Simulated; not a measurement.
**CdP2, relaxed**

Wanted: the geometry at rest of CdP2 (a database entry, slightly rescaled), relaxing cell and atoms, and its electronic structure there.

Method: DFT, r2SCAN, no spin polarisation, plane waves, PAW.

## (1) The system as given

It takes space group Pna2_1 (No. 33, orthorhombic). Conventional cell: a = 9.833 Å, b = 5.371 Å, c = 5.136 Å, α = 90.00°, β = 90.00°, γ = 90.00°. P (site symmetry 1) has 2 P at 2.04 to 2.37 Å and 2 Cd at 2.48 to 2.61 Å as nearest neighbours. P (site symmetry 1) is surrounded by 2 P at 2.04 to 2.37 Å and 2 Cd at 2.51 to 2.56 Å. Cd (site symmetry 1) has 4 P at 2.48 to 2.61 Å as nearest neighbours.

Symmetry-reduced, conventional setting; the input below types the cell that was run:

```cif
data_structure
_symmetry_space_group_name_H-M 'Pna2_1'
_symmetry_Int_Tables_number 33
_cell_length_a 9.8327
_cell_length_b 5.3713
_cell_length_c 5.1359
_cell_angle_alpha 90.000
_cell_angle_beta 90.000
_cell_angle_gamma 90.000
_cell_volume 271.25
loop_
_atom_site_label
_atom_site_type_symbol
_atom_site_symmetry_multiplicity
_atom_site_Wyckoff_symbol
_atom_site_fract_x
_atom_site_fract_y
_atom_site_fract_z
_atom_site_occupancy
P1 P 4 a 0.99260 0.26970 0.93240 1
P2 P 4 a 0.11860 0.44580 0.58500 1
Cd1 Cd 4 a 0.15290 0.10160 0.26060 1
```

The first density is read from a saved solution for the starting cell.

## (2) The walk to rest

File input.yaml:

```yaml
crystal:
  lattice:
    - [9.832736, 0.0, 0.0]
    - [0.0, 5.371256, 0.0]
    - [0.0, 0.0, 5.135866]
  atoms:
    - { symbol: P, position: [0.9926, 0.2697, 0.9324] }
    - { symbol: P, position: [0.0074, 0.7303, 0.4324] }
    - { symbol: P, position: [0.5074, 0.7697, 0.4324] }
    - { symbol: P, position: [0.4926, 0.2303, 0.9324] }
    - { symbol: P, position: [0.1186, 0.4458, 0.585] }
    - { symbol: P, position: [0.8814, 0.5542, 0.085] }
    - { symbol: P, position: [0.3814, 0.9458, 0.085] }
    - { symbol: P, position: [0.6186, 0.0542, 0.585] }
    - { symbol: Cd, position: [0.1529, 0.1016, 0.2606] }
    - { symbol: Cd, position: [0.8471, 0.8984, 0.7606] }
    - { symbol: Cd, position: [0.3471, 0.6016, 0.7606] }
    - { symbol: Cd, position: [0.6529, 0.3984, 0.2606] }
  symmetry: { tolerance: 0.0003 }
kpoints:
  mp_grid: { grid: [3, 5, 5], shift: [0, 0, 0] }
magnetization:
  spin_polarized: false
scf:
  occupations: { method: fermi_dirac, width: 0.0296 }
  lower_state_search: "off"
hamiltonian:
  pseudopotentials: { kind: paw }
  xc: r2scan
basis:
  ecutwfc: 500
  fft_grid_basis: typed
relax:
  max_steps: 60
  cell: { p_target: 0.0 }
output:
  forces: true
  stress: true
  eigenvalues: true
  bader: true
  populations: true
  elf: true
  write_potential: true
  volumetric_format: npy
  dos:
    e_range: [-12, 8]
    de: 0.05
    projected: { site_lists: { Cd: [Cd], P: [P] } }
  write_density: true
checkpoint:
  read: saved_state
```

Command:

```bash
> dft run input.yaml --threads 2 --pin off --max-ram 3584MiB --backend cpu --events-out ev --progress --plain --runs-dir out
```

Q: Predict the outcome of this session. Wanted: moves; energy gained; largest move; cell; volume; pressure at the end; gap; least direct gap; Bader charges.

**Answer**, as computed:

| quantity | value |
| --- | --- |
| moves | 5 |
| energy gained | 86.5 meV/atom |
| largest move | 0.12 Å (P) |
| space group (0.01 Å), before / after | Pna2_1 / Pna2_1 |
| cell | a = 9.935 Å, b = 5.432 Å, c = 5.201 Å, α = 90.00°, β = 90.00°, γ = 90.00° |
| volume | 23.39 Å³/atom (+3.5 %) |
| pressure at the end | 0.00 GPa |
| formation energy (elements from separate runs) | -0.20 eV/atom |
| gap (mesh) | 1.72 eV, indirect |
| least direct gap | 1.96 eV |
| Bader charges | P -0.33 to -0.32, Cd +0.64 e |

What this shows: The volume grew by 3.5 %, and the largest move of an atom is 0.12 Å apart from the change of the cell; the energy fell by 86.5 meV per atom. With 4 symmetry operations imposed, the end may be a saddle point towards distortions that break them. It is gapped: 1.72 eV, with the least direct gap at 1.96 eV. A semilocal functional usually gives too small a gap. By Bader's partition Cd gives up most (+0.64 e) and P takes most (-0.32 e). Against the elements' reference phases (P black phosphorus, Cd hcp; separate runs with the same functional) the formation energy is -0.20 eV per atom, a bound cell by that test.

Timing: the run behind this (12 atoms in its input) took 7 min on 2 threads of Arm Neoverse V1. The host was shared with other jobs. The program was a development build.
